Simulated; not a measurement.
# VPbClO3: Field gradients at the nuclei

The cell is a Materials Project structure (computed, not necessarily an observed phase).

Space group Pnma (No. 62); a = 10.5704, b = 5.3593, c = 7.3125 Å.

| site | Wyckoff | site symmetry | x | y | z |
| --- | --- | --- | --- | --- | --- |
| V | 4c | .m. | 0.5280 | 0.7500 | 0.9330 |
| Pb | 4c | .m. | 0.6576 | 0.7500 | 0.3894 |
| Cl | 4c | .m. | 0.6052 | 0.2500 | 0.5505 |
| O13 | 8d | 1 | 0.9150 | 0.0080 | 0.6128 |
| O14 | 4c | .m. | 0.3651 | 0.2500 | 0.2303 |

One atom of each set is listed.

Method: Kohn–Sham DFT, r2SCAN, plane waves and PAW, scalar-relativistic, 500 eV cutoff, Γ-centred 2×4×3 k-points, Fermi–Dirac smearing 0.02 eV.

Conventions: |V_zz| ≥ |V_yy| ≥ |V_xx|, η = (V_xx − V_yy)/V_zz, C_Q = eQV_zz/h.

⁵¹V: I = 7/2, Q = -52.00 mb; ³⁷Cl: I = 3/2, Q = -63.93 mb; 17O: I = 5/2, Q = -25.58 mb. Q values from Pyykkö, Mol. Phys. 116, 1328 (2018).

Task: Which values are expected at the nuclei?

Result: 

| site | atoms | first shell | V_zz (10²¹ V/m²) | η | C_Q (MHz) |
| --- | --- | --- | --- | --- | --- |
| V | 4 | 5 O at 1.64–1.94 Å | 1.51 | 0.68 | -1.89 |
| Pb | 4 | 3 O at 2.52–2.79 Å, 4 Cl at 2.81–3.52 Å; also 2 O at 3.46 Å | -7.74 | 0.36 | – |
| Cl | 4 | 3 Pb at 2.81–2.98 Å | -4.95 | 0.75 | 7.65 |
| O13 | 8 | 2 V at 1.86–1.94 Å, angle 100°; also 1 Pb at 2.52 Å | -4.44 | 0.07 | 2.75 |
| O14 | 4 | 1 V at 1.64 Å; also 1 Pb at 2.79 Å | 1.13 | 0.30 | -0.697 |

At O13 V_zz stands upright on the plane of its two bonds (within 12°). At O14 V_zz points along its bond to V (within 11°).

Pb has no stable isotope with a ground-state quadrupole moment in the table, so no C_Q is given.

At this cell the r2SCAN pressure is -6 GPa, so with r2SCAN the cell would shrink if it were relaxed. The entry's cell may itself be off. The largest force is 1.7 eV/Å, so the atoms aren't at the calculated equilibrium and relaxing them would move these values. Spin–orbit coupling is left out, which by the program's warning shifts gradients at and beside Pb by some per cent, and by up to a factor of two.

Hardware: 1 thread of Intel Xeon Platinum 8488C (Sapphire Rapids) (x86_64; 4 cores open to the job, memory cap 2.5 GiB, no GPU), a shared host with a load of 0.2 a core. Wall time 79 s, CPU time 79 s, peak memory 1.8 GiB.
